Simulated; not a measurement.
## Stability checks on a candidate for AlCl3

It was relaxed at this level from a cell as deposited in COD.

Computed with DFT PBE, scalar-relativistic, plane waves, PAW. Settings of the last relaxation (8-atom cell): 420 eV, 6×6×4 k points, Gaussian smearing of 0.02 eV, no spin polarisation.

```cif
data_structure
_symmetry_space_group_name_H-M 'C2/m'
_symmetry_Int_Tables_number 12
_cell_length_a 6.0290
_cell_length_b 10.4411
_cell_length_c 7.0527
_cell_angle_alpha 90.000
_cell_angle_beta 106.012
_cell_angle_gamma 90.000
_cell_volume 426.74
loop_
_atom_site_label
_atom_site_type_symbol
_atom_site_symmetry_multiplicity
_atom_site_Wyckoff_symbol
_atom_site_fract_x
_atom_site_fract_y
_atom_site_fract_z
_atom_site_occupancy
Al1 Al 4 g 0.50000 0.66665 0.00000 1
Cl1 Cl 8 j 0.25475 0.18157 0.80261 1
Cl2 Cl 4 i 0.20055 0.00000 0.19749 1
```

Energies over the elements count from the elements' standard structures at the same level (Cl₂ as a molecule), with no fitted energy shifts.

Question: These tests were run: energy against the elements; phonons at Γ. What do they show?

Answer:

```
                       test                        result
energy against the elements                −1.558 eV/atom
               phonons at Γ  lowest optical mode 106 cm⁻¹
```

It fails none of these tests. Competing phases weren't compared here. Phonons away from Γ weren't computed.

Weakly bound directions are ill-defined at this level, which has no dispersion term. The run for the phonons used a 6×6×4 k mesh.

Wall time of the runs, where recorded: PBE single point (8 atoms), 12 s; PBE cell relaxation (2 runs, 8 atoms), 88 s to 6.1 min each; PBE phonon run, 34 min. They ran on one thread of Intel Xeon at 2.5 GHz (Skylake/Cascade Lake). Launch command: `dft run input.yaml --threads 1 --pin off --max-ram 2560MiB --backend cpu --events-out ev --progress --plain --runs-dir out`. Each time covers all that its run computed. The hosts were shared, so the times are rough. The program was a development build.
